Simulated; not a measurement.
**YB6: computed properties**

Theory: DFT PBE, scalar-relativistic, plane waves, PAW.

Cutoff 420 eV; k points 10×10×10 on the computed 7-atom cell (Γ-centred); Gaussian smearing, width 0.10 eV; no spin polarisation.

The structure is relaxed at this level of theory with its symmetry kept. Whether it is the stable form of this composition wasn't checked.

```
Y B
1.0
     4.09776    0.00000    0.00000
     0.00000    4.09776    0.00000
     0.00000    0.00000    4.09776
Y B
1 6
Direct
  0.00000 0.00000 0.00000
  0.19891 0.50000 0.50000
  0.50000 0.19891 0.50000
  0.80109 0.50000 0.50000
  0.50000 0.80109 0.50000
  0.50000 0.50000 0.19891
  0.50000 0.50000 0.80109
```

Task: Formation energy from the elements' standard states (uncorrected)?

Result: -0.404 eV/atom.

Task: Density of states at the Fermi level?

Result: 0.83 states/eV per cell.

Task: Löwdin character within 0.5 eV of the Fermi level?

Result: Y 4d 50 %, B 2p 44 %.

Task: Bader charges (e)?

Result: Y (1 in the cell) 1.86, B (6 in the cell) -0.31.

Cost: 1 run of about 1.1 core-minutes, on Arm Neoverse V1 (shared hosts).